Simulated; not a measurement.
# LiHfSe2 under several functionals and dispersion corrections (calculated)

Starting cell:

```yaml
crystal:
  lattice:
    - [3.69915, 0.00000, 0.00000]
    - [-1.84958, 3.20356, 0.00000]
    - [0.00000, 0.00000, 6.62394]
  atoms:
    - { symbol: Hf, position: [0.00000, 0.00000, 0.00000] }
    - { symbol: Li, position: [0.00000, 0.00000, 0.50000] }
    - { symbol: Se, position: [0.33333, 0.66667, 0.25128] }
    - { symbol: Se, position: [0.66667, 0.33333, 0.74872] }
```

Plane waves and PAW, scalar-relativistic (no spin–orbit coupling), 8×8×4 k-mesh. No spin polarisation. In the setting of the table the starting cell (space group P-3m1) has 3.699 × 3.699 × 6.624 Å, angles 90.0 / 90.0 / 120.0°. Each functional was followed to zero pressure with shape and atoms relaxed, then fitted over four more volumes within ±4 % of it.

(1) What cell, stiffness and gap does each give?

Answers

(1) 
```tsv
functional	V0 (Å³/atom)	cell	B0 (GPa)	B′ from the pressures	gap on the mesh	cutoff (eV)
revPBE	20.52	3.746 × 3.746 × 6.753 Å, angles 90.0 / 90.0 / 120.0°	50	4.9	zero (metallic on this mesh)	420
PBE + D4	19.24	3.680 × 3.680 × 6.560 Å, angles 90.0 / 90.0 / 120.0°	59	4.6	zero (metallic on this mesh)	420
LDA	18.42	3.620 × 3.620 × 6.496 Å, angles 90.0 / 90.0 / 120.0°	62	5.0	zero (metallic on this mesh)	420
PBEsol + D3(BJ)	18.08	3.597 × 3.597 × 6.452 Å, angles 90.0 / 90.0 / 120.0°	67	–	zero (metallic on this mesh)	420
revPBE + D3(BJ)	18.35	3.628 × 3.628 × 6.438 Å, angles 90.0 / 90.0 / 120.0°	67	4.7	zero (metallic on this mesh)	420
```

The volumes span 13.5 %, from PBEsol + D3(BJ) to revPBE, and the stiffness falls as the cell grows. B′ is left blank where a third-order fit to these five points leaves it in doubt. Adding D3(BJ) to revPBE pulls the cell in by 10.6 %.

Caveats: the structure was taken from the Materials Project database, whose cells are computed, and wasn't matched to a measured crystal.

Points behind the fit for PBEsol + D3(BJ):

| V (Å³/atom) | E − Emin (meV/atom) | P (GPa) |
| --- | --- | --- |
| 17.352 | 6.69 | 3.08 |
| 17.714 | 1.63 | 1.47 |
| 18.075 | 0.00 | 0.00 |
| 18.437 | 1.43 | -1.25 |
| 18.798 | 5.54 | -2.38 |

Timing: 30 of the runs behind this (inputs of 4 atoms) took 3.8 to 9.4 s of wall time each (median 7 s), on 4 threads of Arm Neoverse V1. Among them: LDA fixed-volume relaxation (6 runs), 6.6 to 9.4 s each; revPBE fixed-volume relaxation (6 runs), 7.5 to 8 s each. Launch command: `dft run input.yaml --threads 4 --pin off --max-ram 8192MiB --backend cpu --events-out ev --progress --plain --runs-dir out`. Each time covers all that its run computed. The hosts were shared, so the times are rough. The program was a development build.
